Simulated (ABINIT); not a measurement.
# HgTe (I-4m2) in ABINIT: reference runs

How does HgTe come out in PBE? The cell is run as given and disturbed.

Program: ABINIT 10.8.3 (patched build). These are calculated values, not measurements. Logs are shortened: lines on timing, memory, paths and dates and some standing lists are left out, and cuts for length are marked. The log counts tension as positive stress, the text compression.

### 1 Starting point

The structure is tetragonal, space group I-4m2 (No. 119). Conventional cell: a = 6.091 Å, b = 6.091 Å, c = 3.119 Å, α = 90.00°, β = 90.00°, γ = 90.00°. Hg (site symmetry -4m2) has 2 Hg at 3.12 Å and 4 Te at 3.14 Å as nearest neighbours. Around Te (site symmetry -4m2) lie 2 Te at 3.12 Å and 4 Hg at 3.14 Å.

Measurements of this composition are mostly on another form, of space group No. 216.

### 2 Single point, PBE

File run.abi:

```
pp_dirpath "./"
pseudos "Hg.GGA_PBE-JTH.xml, Te.GGA_PBE-JTH.xml"

structure "poscar:POSCAR"
natom 2

ecut 517.016339 eV
pawecutdg 38.0
pawxcdev 0

kptopt 1
ngkpt 10 10 10
nshiftk 1
shiftk 0.0 0.0 0.0

ixc 11

nband 13
occopt 3
tsmear 0.00183747

nstep 100
tolvrs 1.0e-9

iomode 3
prtwf 0
prtden 0
prteig 0
prtebands 0
```

File POSCAR:

```
HgTe
1.0
   -3.0456030000      3.0456030000      1.5594100000
    3.0456030000     -3.0456030000      1.5594100000
    3.0456030000      3.0456030000     -1.5594100000
Hg Te
1 1
Direct
    0.7500000000      0.2500000000      0.5000000000  Hg
    0.0000000000      0.0000000000      0.0000000000  Te
```

Potentials or basis: JTH PAW PBE v2.0.

Run with:

```sh
$ abinit run.abi > log 2>&1
```

run.abo:

```text
.Version 10.8.3 of ABINIT
 Symmetries : space group I-4 m 2 (#119); Bravais tI (body-center tetrag.)
================================================================================
 Values of the parameters that define the memory need of the present run
     intxc =       0    ionmov =       0      iscf =      17    lmnmax =      18
     lnmax =       6     mgfft =      36  mpssoang =       3    mqgrid =    3001
     natom =       2  nloc_mem =       2    nspden =       1   nspinor =       1
    nsppol =       1      nsym =       8    n1xccc =       1    ntypat =       2
    occopt =       3   xclevel =       2
       mpw =        1562          nfft =       46656          nkpt =         102
 PAW method is used; the additional fine FFT grid is defined by:
   mgfftf=        50    nfftf =    125000
================================================================================
================================================================================

--------------------------------------------------------------------------------
------------- Echo of variables that govern the present computation ------------
--------------------------------------------------------------------------------
 -outvars: echo values of preprocessed input variables --------
            acell      1.0000000000E+00  1.0000000000E+00  1.0000000000E+00 Bohr
              amu      2.00590000E+02  1.27600000E+02
             ecut      1.90000000E+01 Hartree
                       outvar_i_n : Printing only first  50 k-points.
              ixc          11
                       outvar_i_n : Printing only first  50 k-points.
         kptrlatt       10    0    0      0   10    0      0    0   10
          kptrlen      5.89371564E+01
            natom           2
            nband          13
            ngfft          36      36      36
          ngfftdg          50      50      50
             nkpt         102
            nstep         100
             nsym           8
           ntypat           2
                       prtocc : prtvol=0, do not print more k-points.
           occopt           3
        pawecutdg      3.80000000E+01 Hartree
         pawxcdev           0
           prtden           0
        prtebands           0
           prteig           0
            prtwf           0
            rprim     -5.7553555582E+00  5.7553555582E+00  2.9468578180E+00
                       5.7553555582E+00 -5.7553555582E+00  2.9468578180E+00
                       5.7553555582E+00  5.7553555582E+00 -2.9468578180E+00
          spgroup         119
           tolvrs      1.00000000E-09
           tsmear      1.83747000E-03 Hartree
            typat      1  2
           useylm           1
                       outvars : Printing only first  50 k-points.
           xangst      0.0000000000E+00  3.0456030000E+00  7.7970500000E-01
                       0.0000000000E+00  0.0000000000E+00  0.0000000000E+00
            xcart      0.0000000000E+00  5.7553555582E+00  1.4734289090E+00
                       0.0000000000E+00  0.0000000000E+00  0.0000000000E+00
             xred      7.5000000000E-01  2.5000000000E-01  5.0000000000E-01
                       0.0000000000E+00  0.0000000000E+00  0.0000000000E+00
            znucl       80.00000   52.00000

================================================================================

 chkinp: Checking input parameters for consistency.

================================================================================
== DATASET  1 ==================================================================

--- !DatasetInfo
iteration_state: {dtset: 1, }
dimensions: {natom: 2, nkpt: 102, mband: 13, nsppol: 1, nspinor: 1, nspden: 1, mpw: 1562, }
cutoff_energies: {ecut:  19.0, pawecutdg:  38.0, }
electrons: {nelect:   1.80000000E+01, charge:   0.00000000E+00, occopt:   3.00000000E+00, tsmear:   1.83747000E-03, }
meta: {optdriver: 0, ionmov: 0, optcell: 0, iscf: 17, paral_kgb: 0, }
...

 Exchange-correlation functional for the present dataset will be:
  GGA: Perdew-Burke-Ernzerhof functional - ixc=11
  J.P.Perdew, K.Burke, M.Ernzerhof, PRL 77, 3865 (1996)

 Real(R)+Recip(G) space primitive vectors, cartesian coordinates (Bohr,Bohr^-1):
 R(1)= -5.7553556  5.7553556  2.9468578  G(1)=  0.0000000  0.0868756  0.1696723
 R(2)=  5.7553556 -5.7553556  2.9468578  G(2)=  0.0868756  0.0000000  0.1696723
 R(3)=  5.7553556  5.7553556 -2.9468578  G(3)=  0.0868756  0.0868756  0.0000000
 Unit cell volume ucvol=  3.9044826E+02 bohr^3
 Angles (23,13,12)=  9.66550213E+01  9.66550213E+01  1.40194129E+02 degrees

 Coarse grid specifications (used for wave-functions):

 getcut: wavevector=  0.0000  0.0000  0.0000  ngfft=  36  36  36
         ecut(hartree)=     19.000   => boxcut(ratio)=   2.11970

 Fine grid specifications (used for densities):

 getcut: wavevector=  0.0000  0.0000  0.0000  ngfft=  50  50  50
         ecut(hartree)=     38.000   => boxcut(ratio)=   2.08168

[... 53 lines left out ...]

 Cartesian components of stress tensor (hartree/bohr^3)
  sigma(1 1)=  5.36229672E-05  sigma(3 2)=  0.00000000E+00
  sigma(2 2)=  5.36229672E-05  sigma(3 1)=  0.00000000E+00
  sigma(3 3)= -1.02394109E-04  sigma(2 1)=  0.00000000E+00

--- !ResultsGS
iteration_state: {dtset: 1, }
comment   : Summary of ground state results
lattice_vectors:
- [ -5.7553556,   5.7553556,   2.9468578, ]
- [  5.7553556,  -5.7553556,   2.9468578, ]
- [  5.7553556,   5.7553556,  -2.9468578, ]
lattice_lengths: [   8.65634,    8.65634,    8.65634, ]
lattice_angles: [ 96.655,  96.655, 140.194, ] # degrees, (23, 13, 12)
lattice_volume:   3.9044826E+02
convergence: {deltae:  4.344E-11, res2:  4.669E-10, residm:  3.277E-06, diffor: null, }
etotal    :  -5.05388749E+01
entropy   :   0.00000000E+00
fermie    :  -8.99358843E-02
cartesian_stress_tensor: # hartree/bohr^3
- [  5.36229672E-05,   0.00000000E+00,   0.00000000E+00, ]
- [  0.00000000E+00,   5.36229672E-05,   0.00000000E+00, ]
- [  0.00000000E+00,   0.00000000E+00,  -1.02394109E-04, ]
pressure_GPa:  -4.7582E-02
xred      :
- [  7.5000E-01,   2.5000E-01,   5.0000E-01, Hg]
- [  0.0000E+00,   0.0000E+00,   0.0000E+00, Te]
cartesian_forces: # hartree/bohr
- [  4.11196614E-31,   9.59458765E-31,   2.67695611E-30, ]
- [ -4.11196614E-31,  -9.59458765E-31,  -2.67695611E-30, ]
force_length_stats: {min:   2.87327997E-30, max:   2.87327997E-30, mean:   2.87327997E-30, }
...

 Integrated electronic density in atomic spheres:
 ------------------------------------------------
 Atom  Sphere_radius  Integrated_density
    1        2.40020          9.90777321
    2        2.31107          3.03380247

================================================================================

 ----iterations are completed or convergence reached----

 Mean square residual over all n,k,spin=   37.865E-10; max=  32.772E-07
 reduced coordinates (array xred) for    2 atoms
       0.750000000000      0.250000000000      0.500000000000
       0.000000000000      0.000000000000      0.000000000000
 rms dE/dt=  8.5450E-30; max dE/dt=  1.2622E-29; dE/dt below (all hartree)
    1      -0.000000000000      0.000000000000      0.000000000000
    2       0.000000000000      0.000000000000      0.000000000000

 cartesian coordinates (angstrom) at end:
    1      0.00000000000000     3.04560300000000     0.77970500000000
    2      0.00000000000000     0.00000000000000     0.00000000000000

 cartesian forces (hartree/bohr) at end:
    1      0.00000000000000     0.00000000000000     0.00000000000000
    2     -0.00000000000000    -0.00000000000000    -0.00000000000000
 frms,max,avg= 1.6588890E-30 2.6769561E-30   0.000E+00  0.000E+00  0.000E+00 h/b

 cartesian forces (eV/Angstrom) at end:
    1      0.00000000000000     0.00000000000000     0.00000000000000
    2     -0.00000000000000    -0.00000000000000    -0.00000000000000
 frms,max,avg= 8.5303500E-29 1.3765462E-28   0.000E+00  0.000E+00  0.000E+00 e/A
 length scales=  1.000000000000  1.000000000000  1.000000000000 bohr
              =  0.529177210544  0.529177210544  0.529177210544 angstroms
 Fermi (or HOMO) energy (hartree) =  -0.08994   Average Vxc (hartree)=  -0.35404
 Eigenvalues (hartree) for nkpt= 102  k points:
 kpt#   1, nband= 13, wtk=  0.00100, kpt=  0.0000  0.0000  0.0000 (reduced coord)
  -0.54598   -0.36234   -0.33651   -0.33373   -0.31814   -0.31814   -0.21617   -0.17766
  -0.17766    0.04043    0.08309    0.16879    0.16879
      occupation numbers for kpt#   1
   2.00000    2.00000    2.00000    2.00000    2.00000    2.00000    2.00000    2.00000
   2.00000    0.00000    0.00000    0.00000    0.00000
 prteigrs : prtvol=0 or 1, do not print more k-points.

--- !EnergyTerms
iteration_state     : {dtset: 1, }
comment             : Components of total free energy in Hartree
kinetic             :  1.27116259381096E+01
hartree             :  1.06231836631517E+01
xc                  : -7.27868176425506E+00
Ewald energy        : -4.21916354090032E+01
psp_core            :  7.05053087137873E+00
local_psp           : -3.03967661100671E+01
PAW spherical_terms : -1.05674313305652E+00
internal            : -5.05384859437419E+01
'-kT*entropy'       : -3.61223171728406E-04
total_energy        : -5.05388471669136E+01
total_energy_eV     : -1.37523209068549E+03
...

--- !EnergyTermsDC
iteration_state     : {dtset: 1, }
comment             : '"Double-counting" decomposition of free energy'
band_energy         : -5.46496620898764E+00
Ewald energy        : -4.21916354090032E+01
psp_core            :  7.05053087137873E+00
xc_dc               : -1.09899763537236E+01
PAW spherical_terms :  1.05753341499461E+00
internal            : -5.05385136853411E+01
'-kT*entropy'       : -3.61223171728406E-04
total_energy_dc     : -5.05388749085128E+01
total_energy_dc_eV  : -1.37523284557286E+03
...

--- !EnergyTermsWithPAWCore
iteration_state     : {dtset: 1, }
comment             : 'Components of total free energy, including PAW core contributions'
Total energy        : -2.64173126032976E+04
Total energy DC     : -2.64173126310392E+04
Total energy (eV)   : -7.18851696829154E+05
Total energy DC (eV): -7.18851697584041E+05
...

 Cartesian components of stress tensor (hartree/bohr^3)
  sigma(1 1)=  5.36229672E-05  sigma(3 2)=  0.00000000E+00
  sigma(2 2)=  5.36229672E-05  sigma(3 1)=  0.00000000E+00
  sigma(3 3)= -1.02394109E-04  sigma(2 1)=  0.00000000E+00

-Cartesian components of stress tensor (GPa)         [Pressure= -4.7582E-02 GPa]
- sigma(1 1)=  1.57764216E+00  sigma(3 2)=  0.00000000E+00
- sigma(2 2)=  1.57764216E+00  sigma(3 1)=  0.00000000E+00
- sigma(3 3)= -3.01253870E+00  sigma(2 1)=  0.00000000E+00

== END DATASET(S) ==============================================================
================================================================================

 -outvars: echo values of variables after computation  --------
            acell      1.0000000000E+00  1.0000000000E+00  1.0000000000E+00 Bohr
           etotal     -5.0538874909E+01
            fcart      4.1119661361E-31  9.5945876509E-31  2.6769561137E-30
                      -4.1119661361E-31 -9.5945876509E-31 -2.6769561137E-30
            rprim     -5.7553555582E+00  5.7553555582E+00  2.9468578180E+00
                       5.7553555582E+00 -5.7553555582E+00  2.9468578180E+00
                       5.7553555582E+00  5.7553555582E+00 -2.9468578180E+00
           strten      5.3622967168E-05  5.3622967168E-05 -1.0239410927E-04
                       0.0000000000E+00  0.0000000000E+00  0.0000000000E+00
           xangst      0.0000000000E+00  3.0456030000E+00  7.7970500000E-01
                       0.0000000000E+00  0.0000000000E+00  0.0000000000E+00
             xred      7.5000000000E-01  2.5000000000E-01  5.0000000000E-01
                       0.0000000000E+00  0.0000000000E+00  0.0000000000E+00
 Calculation completed.
```

It took 1.9 min on 1 thread of Arm Neoverse V2, shared host; peak memory 0.19 GiB.

What came out:

```
Free energy                                           : -1375.2328 eV
Pressure                                              : 0.0 GPa
Band gap on the k mesh                                : none (metal or under the smearing width)
Valence electrons inside the program's atomic spheres : Hg 9.91; Te 3.03
```

Levels at points of the mesh, in eV from the Fermi level:
```tsv
k point	band 6	band 7	band 8	band 9	band 10	band 11	band 12	band 13
(0.00, 0.00, 0.00)	-6.21	-3.44	-2.39	-2.39	3.55	4.71	7.04	7.04
(0.50, 0.00, 0.00)	-6.19	-4.49	-1.90	-1.05	-0.11	3.26	3.87	6.00
(0.50, 0.50, 0.00)	-6.16	-6.06	-0.86	1.53	2.02	2.93	3.50	9.26
(0.50, 0.50, 0.50)	-6.14	-4.37	-4.27	-4.27	3.22	7.55	8.08	8.08
```

### 3 Single point, PBE

File run.py:

```python
import json, os
import numpy as np
from ase.units import GPa
from ase.calculators.abinit import Abinit, AbinitProfile
from ase.io import read

atoms = read('HgTe.cif')

profile = AbinitProfile(command='abinit', pp_paths=[os.path.abspath('pseudos')])
params = dict(
    pps='pawxml', xc='PBE',
    ecut=517.0163,
    pawecutdg=1034.0327,
    pawxcdev=0,
    kptopt=1,
    ngkpt=[10, 10, 10],
    nshiftk=1,
    shiftk=[0.0, 0.0, 0.0],
    ixc=11,
    nband=13,
    occopt=3,
    tsmear=0.05,
    nstep=100,
    tolvrs=1e-09,
    prtwf=0,
    prtden=0,
)

atoms.calc = Abinit(profile=profile, directory='run', **params)
energy = atoms.get_potential_energy()
forces = atoms.get_forces()
stress = atoms.get_stress()
print(f'energy {energy:.6f} eV')
print('forces (eV/A)')
print(np.round(forces, 5))
print('stress (GPa, Voigt, tension positive)', np.round(stress / GPa, 4))
json.dump(dict(energy=energy, forces=forces.tolist(), stress=stress.tolist(), cell=atoms.cell.tolist(), frac=atoms.get_scaled_positions(wrap=False).tolist()), open('results.json', 'w'))
```

File HgTe.cif:

```cif
data_HgTe
_cell_length_a 4.58073737
_cell_length_b 4.58073737
_cell_length_c 4.58073737
_cell_angle_alpha 96.65502129
_cell_angle_beta 96.65502129
_cell_angle_gamma 140.19412896
_space_group_name_H-M_alt 'P1'
_space_group_name_Hall 'P 1'
_space_group_IT_number 1
loop_
_space_group_symop_operation_xyz
'x,y,z'
loop_
_atom_site_label
_atom_site_type_symbol
_atom_site_symmetry_multiplicity
_atom_site_Wyckoff_symbol
_atom_site_fract_x
_atom_site_fract_y
_atom_site_fract_z
_atom_site_occupancy
Hg1 Hg 1 a 0.7500000000 0.2500000000 0.5000000000 1
Te1 Te 1 a 0.0000000000 0.0000000000 0.0000000000 1
```

Potentials or basis: JTH PAW PBE v2.0.

Run with:

```sh
$ python run.py
```

It took 1.9 min on 1 thread of Arm Neoverse V2, shared host; peak memory 0.19 GiB.

The run converged. Its results:

```
Free energy                                           : -1375.2328 eV
Pressure                                              : 0.0 GPa
Band gap on the k mesh                                : none (metal or under the smearing width)
Valence electrons inside the program's atomic spheres : Hg 9.91; Te 3.03
```

Stress tensor (GPa, compression positive):
```
-1.05  1.47  0.00
 1.47  2.48  0.00
 0.00  0.00 -1.58
```

Levels at points of the mesh, in eV from the Fermi level:
| k point | band 6 | band 7 | band 8 | band 9 | band 10 | band 11 | band 12 | band 13 |
| --- | --- | --- | --- | --- | --- | --- | --- | --- |
| (0.00, 0.00, 0.00) | -6.21 | -3.44 | -2.39 | -2.39 | 3.55 | 4.71 | 7.04 | 7.04 |
| (0.50, 0.00, 0.00) | -6.19 | -4.49 | -1.90 | -1.05 | -0.11 | 3.26 | 3.87 | 6.00 |
| (0.50, 0.50, 0.00) | -6.16 | -6.06 | -0.86 | 1.53 | 2.02 | 2.93 | 3.50 | 9.26 |
| (0.50, 0.50, 0.50) | -6.14 | -4.37 | -4.27 | -4.27 | 3.22 | 7.55 | 8.08 | 8.08 |

Spin-orbit coupling is left out, which matters for the levels of Hg, Te.

(Continued in part 2 of 2.)
